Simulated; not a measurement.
# Be₄B: reading a single point

```xyz
10
Lattice="3.3475 0.0000 0.0000 0.0000 3.3475 0.0000 0.0000 0.0000 7.0050" Properties=species:S:1:pos:R:3 pbc="T T T"
Be    0.0000    0.0000    0.0000
Be    1.6737    1.6737    0.0000
Be    0.0000    1.6737    3.3694
Be    1.6737    0.0000    3.6356
B     0.0000    1.6737    1.1838
B     1.6737    0.0000    5.8211
Be    0.0000    0.0000    2.1295
Be    1.6737    1.6737    2.1295
Be    1.6737    1.6737    4.8754
Be    0.0000    0.0000    4.8754
```

Method: PBE, no spin polarisation; PAW, plane waves to 420 eV, 10×10×5 Γ-centred mesh, fermi-dirac occupations (width 0.1 eV), atoms fixed.

Are the atoms at rest?

Nearly at rest: the largest force is 0.039 eV/Å.

Is there a gap?

It is a metal, with about 0.97 states/eV a cell as the mean within 0.25 eV of the Fermi level.

What does the stress say?

The pressure is 0.1 GPa (compression positive), so with the atoms held at these fractions the cell is close to zero pressure.

Is it stable against the elements?

-0.01 eV an atom against the elements' usual phases (free molecules for gases, crystals otherwise, with no correction for O₂ or N₂), too near zero to call. Relaxing would lower it.

Which element gives electrons and which takes them?

Bader charges in e: Be +0.26 to +1.54, B -4.57. In the mean Be gives up most and B takes most.

Origin: a database entry at a rescaled volume.

The run behind this (10 atoms in its input) took 6.1 min of wall time on one thread (processor not recorded). The program was a development build.
